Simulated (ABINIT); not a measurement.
A calculation with ABINIT 10.8.3 (patched build) of CsH (native input, structure from a POSCAR):

The input run.abi:

```
# Pseudopotentials
pp_dirpath "./"
pseudos "Cs.GGA_PBE-JTH.xml, H.GGA_PBE-JTH.xml"

# Structure
structure "poscar:POSCAR"
natom 2

# Plane-wave basis
ecut 680.284656 eV
pawecutdg 47.0

# k points
kptopt 1
ngkpt 7 7 7
nshiftk 1
shiftk 0.0 0.0 0.0

# Exchange and correlation
ixc 11

# Bands and occupations
nband 9
occopt 3
tsmear 0.05 eV

# SCF cycle
nstep 100
tolvrs 1.0e-9

# Output
iomode 3
prtwf 0
prteig 0
prtebands 0
enunit 2
prtden 1
prtvha 1
prtvclmb 1
prtpot 1
```

Contents of POSCAR:

```
CsH
1.0
    3.8184085400      0.0000000000      0.0000000000
    0.0000000000      3.8184085400      0.0000000000
    0.0000000000      0.0000000000      3.8184085400
Cs H
1 1
Direct
    0.0000000000      0.0000000000      0.0000000000  Cs
    0.5000000000      0.5000000000      0.5000000000  H
```

Potentials or basis: JTH PAW PBE v2.0.

Launch:

```console
$ abinit run.abi > log 2>&1
```

The cell comes from a database or a generator and needn't be the stable form of this composition.

Question: Write the same calculation in another form: ASE script, structure from a P1 CIF.

Answer: As run:

The input run.py:

```python
import json, os
import numpy as np
from ase.units import GPa
from ase.calculators.abinit import Abinit, AbinitProfile
from ase.io import read

atoms = read('CsH.cif')

profile = AbinitProfile(command='abinit', pp_paths=[os.path.abspath('pseudos')])
params = dict(
    pps='pawxml', xc='PBE',
    ecut=680.2847,
    pawecutdg=1278.9352,
    kptopt=1,
    ngkpt=[7, 7, 7],
    nshiftk=1,
    shiftk=[0.0, 0.0, 0.0],
    ixc=11,
    nband=9,
    occopt=3,
    tsmear=0.05,
    nstep=100,
    tolvrs=1e-09,
    prtwf=0,
    prtden=0,
)

atoms.calc = Abinit(profile=profile, directory='run', **params)
energy = atoms.get_potential_energy()
forces = atoms.get_forces()
stress = atoms.get_stress()
print(f'energy {energy:.6f} eV')
print('forces (eV/A)')
print(np.round(forces, 5))
print('stress (GPa, Voigt, tension positive)', np.round(stress / GPa, 4))
json.dump(dict(energy=energy, forces=forces.tolist(), stress=stress.tolist(), cell=atoms.cell.tolist(), frac=atoms.get_scaled_positions(wrap=False).tolist()), open('results.json', 'w'))
```

File CsH.cif:

```cif
data_CsH
_cell_length_a 3.81840854
_cell_length_b 3.81840854
_cell_length_c 3.81840854
_cell_angle_alpha 90.00000000
_cell_angle_beta 90.00000000
_cell_angle_gamma 90.00000000
_space_group_name_H-M_alt 'P1'
_space_group_name_Hall 'P 1'
_space_group_IT_number 1
loop_
_space_group_symop_operation_xyz
'x,y,z'
loop_
_atom_site_label
_atom_site_type_symbol
_atom_site_symmetry_multiplicity
_atom_site_Wyckoff_symbol
_atom_site_fract_x
_atom_site_fract_y
_atom_site_fract_z
_atom_site_occupancy
Cs1 Cs 1 a 0.0000000000 0.0000000000 0.0000000000 1
H1 H 1 a 0.5000000000 0.5000000000 0.5000000000 1
```

Potentials or basis: JTH PAW PBE v2.0.

The run is started by

```bash
$ python run.py
```

Both were run:

|  | native input, structure from a POSCAR | ASE script, structure from a P1 CIF |
| --- | --- | --- |
| Pressure | 0.2 GPa | 0.2 GPa |
| Band gap on the k mesh | 3.05 eV, indirect (least direct gap 3.17 eV) | 3.05 eV, indirect (least direct gap 3.17 eV) |
| Valence electrons inside the program's atomic spheres | Cs 5.36; H 0.40 | Cs 5.36; H 0.40 |

Keys that steer only the numerical path or the files written may differ.

Caveat: spin-orbit coupling is left out, which moves the levels of the heavy elements; an odd mesh through Γ misses points on the zone boundary, where band edges often lie.

Cost: of two timed runs behind this (PBE single point; inputs of 2 atoms), the shorter needed 12 s of wall time and the longer 13 s, on one thread of Arm Neoverse V1. The hosts were shared with other jobs.
